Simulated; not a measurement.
Bi2O3 (P-3m1) from a database of computed structures was relaxed with 3 functionals in a plane-wave code, cell and atoms free, the symmetry of the start kept (meshes: PBE-D3(BJ) 12×12×4, r2SCAN+rVV10 12×12×4, PBE-D4 12×12×4). No spin polarisation and no zero-point or thermal motion.

The PBE-D4 result:
```
Bi O
1.0
     3.86277    0.00000    0.00000
    -1.93138    3.34525    0.00000
     0.00000    0.00000    5.96046
Bi O
2 3
Direct
  0.66667 0.33333 0.75695
  0.33333 0.66667 0.24305
  0.66667 0.33333 0.36791
  0.33333 0.66667 0.63209
  0.00000 0.00000 0.00000
```

The symmetry is P-3m1 (No. 164, trigonal); conventional cell a = 3.863 Å, c = 5.960 Å, 15.40 Å³ an atom. Bi has 7 O at 2.32–2.66 Å; O has 4 Bi at 2.32–2.35 Å; O has 6 Bi at 2.66 Å.

**Question.** What lattice does r2SCAN+rVV10 give?

**Answer.** a = 3.851 Å, c = 5.895 Å; the volume differs by -1.7 % from PBE-D4's. Bi has 7 O at 2.29–2.65 Å; O has 4 Bi at 2.29–2.34 Å; O has 6 Bi at 2.65 Å.

**Question.** What lattice does PBE-D3(BJ) give?

**Answer.** a = 3.864 Å, c = 5.962 Å; the volume differs by +0.1 % from PBE-D4's. Around Bi lie 7 O at 2.32–2.66 Å; around O lie 4 Bi at 2.32–2.35 Å; around O lie 6 Bi at 2.66 Å.

Wall times with 5 atoms in the input: PBE band structure, 3.9 s; PBE-D4 relaxation, 8.1 s; PBE-D3(BJ) relaxation, 21 s; r2SCAN+rVV10 relaxation, 40 s. They ran on 4 threads of Arm Neoverse V1. Each time covers all that its run computed. The hosts were shared, so the times are rough. The program was a development build.
